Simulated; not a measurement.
Input of a run:

input.yaml

```yaml
crystal:
  lattice:
    - [0.0, 2.904612, 2.904612]
    - [2.904612, 0.0, 2.904612]
    - [2.904612, 2.904612, 0.0]
  atoms:
    - { symbol: Hg, position: [0.0, 0.0, 0.0] }
    - { symbol: Se, position: [0.5, 0.5, 0.5] }
hamiltonian:
  xc: blyp
  pseudopotentials: { kind: paw }
  dispersion: d4
kpoints:
  mp_grid: { grid: [8, 8, 8] }
scf:
  occupations: { method: fermi_dirac, width: 0.05 }
output:
  forces: true
  stress: true
  eigenvalues: true
relax:
  f_tol: 0.01
  max_steps: 40
  cell: { stress_tol: 0.05 }
```

Potentials or basis: built-in PAW.

The run is started by

```sh
$ dft run input.yaml --threads 2 --pin off --max-ram 5632MiB --backend cpu --events-out ev --progress --plain --runs-dir out
```

Predict the relaxed cell.

a = 4.091 Å, b = 4.091 Å, c = 4.091 Å, α = 60.00°, β = 60.00°, γ = 60.00°.

What does it give for the space group after relaxing (to 0.05 Å)?

Fm-3m (No. 225).

Final structure:
```
Hg Se
1.0
     0.00000    2.89255    2.89255
     2.89255    0.00000    2.89255
     2.89255    2.89255    0.00000
Hg Se
1 1
Direct
  0.00000 0.00000 0.00000
  0.50000 0.50000 0.50000
```

 Spin-orbit coupling is left out, which matters for the levels of Hg.

Cost: the BLYP+D4 cell relaxation behind this (2 atoms in its input) took 4.8 s (wall time) on 2 threads of Arm Neoverse V1, with a peak memory of 0.34 GiB. The host was shared, and the program was a development build.
